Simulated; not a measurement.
**NaZnP: short molecular dynamics at 200 K**

The calculation used DFT PBE, scalar-relativistic, plane waves, PAW. Cutoff 420 eV, shifted (0.5, 0.5, 0.5 steps) 2×2×2 k-points, Fermi–Dirac smearing of 0.02 eV. The mesh is coarse. No spin polarisation.

18 atoms, starting at 1.00 times the perfect crystal's volume (space group P4/nmm, the cell as given, not relaxed at this level); Langevin thermostat at 200 K (friction 0.005 fs⁻¹), fixed cell; 49 steps of 3 fs. The run is short and not equilibrated.

First frame:

```yaml
crystal:
  lattice:
    - [-4.02878, 4.02878, 0.00000]
    - [0.00000, 0.00000, -6.83700]
    - [-4.02878, -8.05757, 0.00000]
  atoms:
    - { symbol: Na, position: [0.50000, 0.35580, 0.50000] }
    - { symbol: Na, position: [0.83333, 0.35580, 0.16667] }
    - { symbol: Na, position: [0.16667, 0.35580, 0.83333] }
    - { symbol: Na, position: [0.00000, 0.64420, 0.50000] }
    - { symbol: Na, position: [0.33333, 0.64420, 0.16667] }
    - { symbol: Na, position: [0.66667, 0.64420, 0.83333] }
    - { symbol: Zn, position: [0.33333, 0.00000, 0.66667] }
    - { symbol: Zn, position: [0.66667, 0.00000, 0.33333] }
    - { symbol: Zn, position: [0.00000, 0.00000, 0.00000] }
    - { symbol: Zn, position: [0.16667, 0.00000, 0.33333] }
    - { symbol: Zn, position: [0.50000, 0.00000, 0.00000] }
    - { symbol: Zn, position: [0.83333, 0.00000, 0.66667] }
    - { symbol: P, position: [0.00000, 0.21230, 0.50000] }
    - { symbol: P, position: [0.33333, 0.21230, 0.16667] }
    - { symbol: P, position: [0.66667, 0.21230, 0.83333] }
    - { symbol: P, position: [0.50000, 0.78770, 0.50000] }
    - { symbol: P, position: [0.83333, 0.78770, 0.16667] }
    - { symbol: P, position: [0.16667, 0.78770, 0.83333] }
```

```
Mean temperature over the second half                                                                                                                                                                                                                      : 147 K
Mean pressure over the second half (kinetic part included)                                                                                                                                                                                                 : 2.1 GPa
Mean potential energy above the perfect crystal (as given, at volume ratio 1; besides heat the difference comes from the crystal's own forces of up to 0.14 eV/Å and pressure of 1.8 GPa; its own run had another smearing, without effect beside its gap) : 19 meV/atom
Mean-square drift of Na from first to last step (mean shift of all atoms removed)                                                                                                                                                                          : 0.01 Å²
Mean-square drift of P from first to last step (mean shift of all atoms removed)                                                                                                                                                                           : 0.02 Å²
Mean-square drift of Zn from first to last step (mean shift of all atoms removed)                                                                                                                                                                          : 0.01 Å²
```

Along the run (potential energy from its first value; pressure with the kinetic part):

```
t (fs) T (K)  ΔE_pot (meV/atom) P (GPa)
   0.0    189                0.0      2.0
   6.0    180                1.1      1.9
  12.0    156                4.2      1.9
  18.0    114                8.0      1.9
  24.0     90               11.6      1.9
  30.0     85               14.0      1.9
  36.0     75               16.0      1.9
  42.0     77               17.1      1.9
  48.0     84               17.8      1.9
  54.0     86               17.9      2.0
  60.0    110               17.6      2.0
  66.0    121               17.8      2.1
  72.0    128               18.5      2.2
  78.0    116               19.8      2.3
  84.0    115               21.3      2.5
  90.0    104               22.2      2.6
  96.0    108               21.8      2.6
 102.0    107               19.8      2.4
 108.0    116               17.3      2.3
 114.0    169               15.0      2.1
 120.0    198               13.8      1.9
 126.0    219               14.4      1.7
 132.0    197               16.6      1.6
 138.0    171               19.4      1.5
 144.0    148               21.8      1.5
```

Wall times with 18 atoms in the input: PBE single point, 2.6 s; PBE dynamics run, 90 s. They ran on 4 threads (processor not recorded). Launch command: `dft run input.yaml --threads 4 --pin off --max-ram 5120MiB --backend cpu --events-out ev --progress --plain --runs-dir out`. The times give a sense of scale, and aren't a controlled comparison. The program was a development build.
